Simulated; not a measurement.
**ZrH2 under changes of volume**

One of the cells (9.323 Å³/atom); the others are scaled copies at fixed shape and fractional positions:

```
CELL_PARAMETERS angstrom
0.00000 2.40923 2.40923
2.40923 0.00000 2.40923
2.40923 2.40923 0.00000
ATOMIC_POSITIONS crystal
Zr 0.00000 0.00000 0.00000
H 0.25000 0.25000 0.25000
H 0.75000 0.75000 0.75000
```

The cell is a database's computed one.

```yaml
Program: an electronic-structure code
Functional: PBE
Potentials_or_basis: built-in PAW
Cutoff: "420 eV (not typed: the program's choice for these potentials)"
k_mesh: 10 × 10 × 10
Occupations: fermi-dirac, width 0.05 eV
Spin: no spin polarisation
```

```csv
volume (Å³/atom),energy over the lowest point (meV/atom),pressure (GPa)
8.763,?,?
8.950,4.41,4.9
9.136,0.53,1.9
9.323,0.00,-0.9
9.509,2.50,-3.3
9.696,7.73,-5.6
9.882,15.45,-7.6
```

Task: What does the run at 8.763 Å³/atom give?

Result: Energy over the lowest point 12.00 meV/atom; pressure 8.3 GPa.

Worked out: A Birch-Murnaghan fit of order 3 (a polynomial in V^(-2/3)) to the other rows has its minimum at 9.26 Å³/atom with B0 = V·E''(V) = 134 GPa and B' = 3.9. It gives 12.01 meV/atom at 8.763 Å³/atom, against the run's 12.00, and -dE/dV = 8.2 GPa, against 8.3.

Energies are extrapolated to zero smearing.

Timing: 7 timed runs behind this (PBE single point; inputs of 3 atoms) needed 0.62 to 0.8 s of wall time each (median 0.64 s), on 2 threads of Arm Neoverse V1. Launch command: `dft run input.yaml --threads 2 --pin off --max-ram 5120MiB --backend cpu --events-out ev --progress --plain --runs-dir out`. The hosts were shared, so the times are rough. The program was a development build.
